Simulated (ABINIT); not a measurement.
# ScPt (Pm-3m) in ABINIT: reference runs

Reference runs on ScPt: the cell as given and a disturbed copy.

All numbers are computed with ABINIT 10.8.3 (patched build); they aren't measurements. Logs are shortened: lines on timing, memory, paths and dates and some standing lists are left out, and cuts for length are marked. The log counts tension as positive stress, the text compression.

### 1 Starting point

The structure is cubic, space group Pm-3m (No. 221). The conventional cell has a = 3.270 Å, b = 3.270 Å, c = 3.270 Å, α = 90.00°, β = 90.00°, γ = 90.00°. Around Pt (site symmetry m-3m) lie 8 Sc at 2.83 Å. Sc (site symmetry m-3m) has 8 Pt at 2.83 Å as nearest neighbours.

### 2 Single point, PBE

run.abi

```
# Pseudopotentials
pp_dirpath "./"
pseudos "Pt.GGA_PBE-JTH.xml, Sc.GGA_PBE-JTH.xml"

# Structure
acell 3*1.0
rprim
     6.1794044275     0.0000000000     0.0000000000
     0.0000000000     6.1794044275     0.0000000000
     0.0000000000     0.0000000000     6.1794044275
ntypat 2
znucl 78 21
natom 2
typat 1 2
xred
     0.0000000000     0.0000000000     0.0000000000
     0.5000000000     0.5000000000     0.5000000000

# Plane-wave basis
ecut 16.0
pawecutdg 32.0

# k points
kptopt 1
ngkpt 8 8 8
nshiftk 1
shiftk 0.0 0.0 0.0

# Exchange and correlation
ixc 11

# Bands and occupations
nband 15
occopt 3
tsmear 0.00183747

# SCF cycle
nstep 100
tolvrs 1.0e-9

# Output
iomode 3
prtwf 0
prtden 0
prteig 0
prtebands 0
enunit 2
```

Potentials or basis: JTH PAW PBE v2.0.

Command:

```console
abinit run.abi > log 2>&1
```

run.abo:

```text
.Version 10.8.3 of ABINIT
 Symmetries : space group Pm -3 m (#221); Bravais cP (primitive cubic)
================================================================================
 Values of the parameters that define the memory need of the present run
     intxc =       0    ionmov =       0      iscf =      17    lmnmax =      18
     lnmax =       6     mgfft =      24  mpssoang =       3    mqgrid =    3001
     natom =       2  nloc_mem =       2    nspden =       1   nspinor =       1
    nsppol =       1      nsym =      48    n1xccc =       1    ntypat =       2
    occopt =       3   xclevel =       2
       mpw =         734          nfft =       13824          nkpt =          35
 PAW method is used; the additional fine FFT grid is defined by:
   mgfftf=        32    nfftf =     32768
================================================================================
================================================================================

--------------------------------------------------------------------------------
------------- Echo of variables that govern the present computation ------------
--------------------------------------------------------------------------------
 -outvars: echo values of preprocessed input variables --------
            acell      1.0000000000E+00  1.0000000000E+00  1.0000000000E+00 Bohr
              amu      1.95080000E+02  4.49559100E+01
             ecut      1.60000000E+01 Hartree
           enunit           2
              ixc          11
         kptrlatt        8    0    0      0    8    0      0    0    8
          kptrlen      4.94352354E+01
            natom           2
            nband          15
            ngfft          24      24      24
          ngfftdg          32      32      32
             nkpt          35
            nstep         100
             nsym          48
           ntypat           2
           occopt           3
        pawecutdg      3.20000000E+01 Hartree
         pawxcdev           0
           prtden           0
        prtebands           0
           prteig           0
            prtwf           0
            rprim      6.1794044275E+00  0.0000000000E+00  0.0000000000E+00
                       0.0000000000E+00  6.1794044275E+00  0.0000000000E+00
                       0.0000000000E+00  0.0000000000E+00  6.1794044275E+00
          spgroup         221
           tolvrs      1.00000000E-09
           tsmear      1.83747000E-03 Hartree
            typat      1  2
           useylm           1
           xangst      0.0000000000E+00  0.0000000000E+00  0.0000000000E+00
                       1.6349999989E+00  1.6349999989E+00  1.6349999989E+00
            xcart      0.0000000000E+00  0.0000000000E+00  0.0000000000E+00
                       3.0897022137E+00  3.0897022137E+00  3.0897022137E+00
             xred      0.0000000000E+00  0.0000000000E+00  0.0000000000E+00
                       5.0000000000E-01  5.0000000000E-01  5.0000000000E-01
            znucl       78.00000   21.00000

================================================================================

[... 144 lines left out ...]
    2      1.63499999888385     1.63499999888385     1.63499999888385

 cartesian forces (hartree/bohr) at end:
[... 6 lines left out ...]
    2     -0.00000000000000    -0.00000000000000    -0.00000000000000
 frms,max,avg= 0.0000000E+00 0.0000000E+00   0.000E+00  0.000E+00  0.000E+00 e/A
 length scales=  1.000000000000  1.000000000000  1.000000000000 bohr
              =  0.529177210544  0.529177210544  0.529177210544 angstroms
 Fermi (or HOMO) energy (hartree) =   0.34331   Average Vxc (hartree)=  -0.41413
 Eigenvalues (hartree) for nkpt=  35  k points:
 kpt#   1, nband= 15, wtk=  0.00195, kpt=  0.0000  0.0000  0.0000 (reduced coord)
  -1.49286   -0.70361   -0.70361   -0.70361    0.04116    0.14676    0.14676    0.23413
   0.23413    0.23413    0.39287    0.39287    0.46607    0.46607    0.46607
      occupation numbers for kpt#   1
   2.00000    2.00000    2.00000    2.00000    2.00000    2.00000    2.00000    2.00000
   2.00000    2.00000    0.00000    0.00000    0.00000    0.00000    0.00000
 prteigrs : prtvol=0 or 1, do not print more k-points.

 Fermi (or HOMO) energy (eV) =   9.34199   Average Vxc (eV)= -11.26905
 Eigenvalues (   eV  ) for nkpt=  35  k points:
 kpt#   1, nband= 15, wtk=  0.00195, kpt=  0.0000  0.0000  0.0000 (reduced coord)
 -40.62271  -19.14633  -19.14633  -19.14633    1.12005    3.99363    3.99363    6.37093
   6.37093    6.37093   10.69052   10.69052   12.68241   12.68241   12.68241
 prteigrs : prtvol=0 or 1, do not print more k-points.

--- !EnergyTerms
iteration_state     : {dtset: 1, }
comment             : Components of total free energy in Hartree
kinetic             :  1.42486020507242E+01
hartree             :  1.18225957637652E+01
xc                  : -6.12717817570211E+00
Ewald energy        : -6.50118199737609E+01
psp_core            :  4.23435566311022E+00
local_psp           : -4.42929681184073E+01
PAW spherical_terms :  1.09908918833121E+01
internal            : -7.41355209069585E+01
'-kT*entropy'       : -4.90691437684687E-04
total_energy        : -7.41360115983962E+01
total_energy_eV     : -2.01734364634049E+03
...

--- !EnergyTermsDC
iteration_state     : {dtset: 1, }
comment             : '"Double-counting" decomposition of free energy'
band_energy         : -4.52999146048831E+00
Ewald energy        : -6.50118199737609E+01
psp_core            :  4.23435566311022E+00
xc_dc               : -1.05773033298256E+01
PAW spherical_terms :  1.74923819027898E+00
internal            : -7.41355209106855E+01
'-kT*entropy'       : -4.90691437684687E-04
total_energy_dc     : -7.41360116021232E+01
total_energy_dc_eV  : -2.01734364644190E+03
...

--- !EnergyTermsWithPAWCore
iteration_state     : {dtset: 1, }
comment             : 'Components of total free energy, including PAW core contributions'
Total energy        : -1.91780527239735E+04
Total energy DC     : -1.91780527239773E+04
Total energy (eV)   : -5.21861400117832E+05
Total energy DC (eV): -5.21861400117933E+05
...

 Cartesian components of stress tensor (hartree/bohr^3)
  sigma(1 1)= -1.38028213E-04  sigma(3 2)=  0.00000000E+00
  sigma(2 2)= -1.38028213E-04  sigma(3 1)=  0.00000000E+00
  sigma(3 3)= -1.38028213E-04  sigma(2 1)=  0.00000000E+00

-Cartesian components of stress tensor (GPa)         [Pressure=  4.0609E+00 GPa]
- sigma(1 1)= -4.06093022E+00  sigma(3 2)=  0.00000000E+00
- sigma(2 2)= -4.06093022E+00  sigma(3 1)=  0.00000000E+00
- sigma(3 3)= -4.06093022E+00  sigma(2 1)=  0.00000000E+00

== END DATASET(S) ==============================================================
================================================================================

 -outvars: echo values of variables after computation  --------
            acell      1.0000000000E+00  1.0000000000E+00  1.0000000000E+00 Bohr
           etotal     -7.4136011602E+01
            fcart     -0.0000000000E+00 -0.0000000000E+00 -0.0000000000E+00
                      -0.0000000000E+00 -0.0000000000E+00 -0.0000000000E+00
            rprim      6.1794044275E+00  0.0000000000E+00  0.0000000000E+00
                       0.0000000000E+00  6.1794044275E+00  0.0000000000E+00
                       0.0000000000E+00  0.0000000000E+00  6.1794044275E+00
           strten     -1.3802821284E-04 -1.3802821284E-04 -1.3802821284E-04
                       0.0000000000E+00  0.0000000000E+00  0.0000000000E+00
           xangst      0.0000000000E+00  0.0000000000E+00  0.0000000000E+00
                       1.6349999989E+00  1.6349999989E+00  1.6349999989E+00
             xred      0.0000000000E+00  0.0000000000E+00  0.0000000000E+00
                       5.0000000000E-01  5.0000000000E-01  5.0000000000E-01
 Calculation completed.
```

It took 29 s on 1 thread of Arm Neoverse V1, shared host; peak memory 0.1 GiB.

What came out:

```
Free energy                                           : -2017.3436 eV
Pressure                                              : 4.1 GPa
Band gap on the k mesh                                : none (metal or under the smearing width)
Valence electrons inside the program's atomic spheres : Pt 8.61; Sc 9.21
```

Levels at points of the mesh, in eV from the Fermi level:
```tsv
k point	band 8	band 9	band 10	band 11	band 12	band 13
(0.00, 0.00, 0.00)	-2.97	-2.97	-2.97	1.35	1.35	3.34
(0.50, 0.00, 0.00)	-3.37	-3.37	-2.58	-1.04	-0.19	1.09
(0.50, 0.50, 0.00)	-4.01	-1.73	-0.93	0.17	0.17	1.85
(0.50, 0.50, 0.50)	-1.68	-1.68	-1.51	-1.51	-1.51	2.95
```

### 3 Single point, PBE (atoms moved at random, drawn with an rms of 0.05 Å)

run.abi

```
pp_dirpath "./"
pseudos "Pt.GGA_PBE-JTH.xml, Sc.GGA_PBE-JTH.xml"

acell 3.27 3.27 3.27 Angstrom
rprim
     1.0000000000     0.0000000000     0.0000000000
     0.0000000000     1.0000000000     0.0000000000
     0.0000000000     0.0000000000     1.0000000000
ntypat 2
znucl 78 21
natom 2
typat 1 2
xred
    -0.0025280000     0.0006810000     0.0073810000
     0.4896450000     0.4855950000     0.5186300000
chkprim 0
chksymtnons 0
tolsym 1.0e-6

ecut 16.0
pawecutdg 32.0

kptopt 1
ngkpt 8 8 8
nshiftk 1
shiftk 0.0 0.0 0.0

ixc 11

nband 15
occopt 3
tsmear 0.00183747

nstep 100
tolvrs 1.0e-9

iomode 3
prtwf 0
prtden 0
prteig 0
prtebands 0
enunit 1
```

Potentials or basis: JTH PAW PBE v2.0.

Command:

```console
abinit run.abi > log 2>&1
```

run.abo:

```text
.Version 10.8.3 of ABINIT
 Symmetries : space group P1 (#  1); Bravais aP (primitive triclinic)
================================================================================
 Values of the parameters that define the memory need of the present run
     intxc =       0    ionmov =       0      iscf =      17    lmnmax =      18
     lnmax =       6     mgfft =      24  mpssoang =       3    mqgrid =    3001
     natom =       2  nloc_mem =       2    nspden =       1   nspinor =       1
    nsppol =       1      nsym =       1    n1xccc =       1    ntypat =       2
    occopt =       3   xclevel =       2
       mpw =         734          nfft =       13824          nkpt =         260
 PAW method is used; the additional fine FFT grid is defined by:
   mgfftf=        32    nfftf =     32768
================================================================================
================================================================================

--------------------------------------------------------------------------------
------------- Echo of variables that govern the present computation ------------
--------------------------------------------------------------------------------
 -outvars: echo values of preprocessed input variables --------
            acell      6.1794044317E+00  6.1794044317E+00  6.1794044317E+00 Bohr
              amu      1.95080000E+02  4.49559100E+01
          chkprim           0
      chksymtnons           0
             ecut      1.60000000E+01 Hartree
           enunit           1
                       outvar_i_n : Printing only first  50 k-points.
              ixc          11
                       outvar_i_n : Printing only first  50 k-points.
         kptrlatt        8    0    0      0    8    0      0    0    8
          kptrlen      4.94352355E+01
            natom           2
            nband          15
            ngfft          24      24      24
          ngfftdg          32      32      32
             nkpt         260
            nstep         100
             nsym           1
           ntypat           2
                       prtocc : prtvol=0, do not print more k-points.
           occopt           3
        pawecutdg      3.20000000E+01 Hartree
         pawxcdev           0
           prtden           0
        prtebands           0
           prteig           0
            prtwf           0
          spgroup           1
           tolsym      1.00000000E-06
           tolvrs      1.00000000E-09
[... 169 lines left out ...]

 cartesian forces (eV/Angstrom) at end:
    1     -0.09978427043443    -0.19298194197086     0.14159978530272
    2      0.09978427043443     0.19298194197086    -0.14159978530272
 frms,max,avg= 1.4972133E-01 1.9298194E-01   7.910E-04 -2.288E-04 -2.384E-03 e/A
 length scales=  6.179404431718  6.179404431718  6.179404431718 bohr
              =  3.270000000000  3.270000000000  3.270000000000 angstroms
 Fermi (or HOMO) energy (eV) =   9.34032   Average Vxc (eV)= -11.26752
 Eigenvalues (   eV  ) for nkpt= 260  k points:
 kpt#   1, nband= 15, wtk=  0.00195, kpt=  0.0000  0.0000  0.0000 (reduced coord)
 -40.61872  -19.14375  -19.14278  -19.14275    1.12174    3.98935    3.99426    6.36016
   6.37329    6.37348   10.67406   10.68774   12.67365   12.67373   12.69151
 prteigrs : prtvol=0 or 1, do not print more k-points.

--- !EnergyTerms
iteration_state     : {dtset: 1, }
comment             : Components of total free energy in Hartree
kinetic             :  1.42492685073244E+01
hartree             :  1.18385100924109E+01
xc                  : -6.12748472731914E+00
Ewald energy        : -6.49963243431704E+01
psp_core            :  4.23435565443831E+00
local_psp           : -4.43268022247809E+01
PAW spherical_terms :  1.09932596275442E+01
internal            : -7.41352174135527E+01
'-kT*entropy'       : -4.84154797477639E-04
total_energy        : -7.41357015683501E+01
total_energy_eV     : -2.01733520999316E+03
...

--- !EnergyTermsDC
iteration_state     : {dtset: 1, }
comment             : '"Double-counting" decomposition of free energy'
band_energy         : -4.53008027018316E+00
Ewald energy        : -6.49963243431704E+01
psp_core            :  4.23435565443831E+00
xc_dc               : -1.05931278186765E+01
PAW spherical_terms :  1.74997006651105E+00
internal            : -7.41352067110807E+01
'-kT*entropy'       : -4.84154797477639E-04
total_energy_dc     : -7.41356908658782E+01
total_energy_dc_eV  : -2.01733491876406E+03
...

--- !EnergyTermsWithPAWCore
iteration_state     : {dtset: 1, }
comment             : 'Components of total free energy, including PAW core contributions'
Total energy        : -1.91780524139435E+04
Total energy DC     : -1.91780524032410E+04
Total energy (eV)   : -5.21861391681485E+05
Total energy DC (eV): -5.21861391390255E+05
...

 Cartesian components of stress tensor (hartree/bohr^3)
  sigma(1 1)= -1.45737740E-04  sigma(3 2)=  3.55031495E-06
  sigma(2 2)= -1.44670533E-04  sigma(3 1)=  1.89979224E-06
  sigma(3 3)= -1.44953454E-04  sigma(2 1)= -2.47120742E-06

-Cartesian components of stress tensor (GPa)         [Pressure=  4.2696E+00 GPa]
- sigma(1 1)= -4.28775234E+00  sigma(3 2)=  1.04453872E-01
- sigma(2 2)= -4.25635402E+00  sigma(3 1)=  5.58938175E-02
- sigma(3 3)= -4.26467786E+00  sigma(2 1)= -7.27054325E-02

== END DATASET(S) ==============================================================
================================================================================

 -outvars: echo values of variables after computation  --------
            acell      6.1794044317E+00  6.1794044317E+00  6.1794044317E+00 Bohr
           etotal     -7.4135690866E+01
            fcart     -1.9404951077E-03 -3.7529012603E-03  2.7536774026E-03
                       1.9404951077E-03  3.7529012603E-03 -2.7536774026E-03
           strten     -1.4573773988E-04 -1.4467053254E-04 -1.4495345430E-04
                       3.5503149535E-06  1.8997922413E-06 -2.4712074229E-06
           xangst     -8.2665600000E-03  2.2268700000E-03  2.4135870000E-02
                       1.6011391500E+00  1.5878956500E+00  1.6959201000E+00
             xred     -2.5280000000E-03  6.8100000000E-04  7.3810000000E-03
                       4.8964500000E-01  4.8559500000E-01  5.1863000000E-01
 Calculation completed.
```

Wall time 3.4 min (1 thread of Arm Neoverse V1, shared host); peak memory 0.18 GiB.

What came out:

- Free energy: -2017.3349 eV
- Pressure: 4.3 GPa
- Largest force: 0.259 eV/Å
- Band gap on the k mesh: none (metal or under the smearing width)
- Valence electrons inside the program's atomic spheres: Pt 8.64; Sc 9.20

Forces on the atoms (eV/Å):
```
Pt  -0.100 -0.193  0.142
Sc   0.100  0.193 -0.142
```

Stress tensor (GPa, compression positive):
```
 4.29  0.07 -0.06
 0.07  4.26 -0.10
-0.06 -0.10  4.26
```

The run has no spin-orbit coupling, so splittings on Pt are missing.
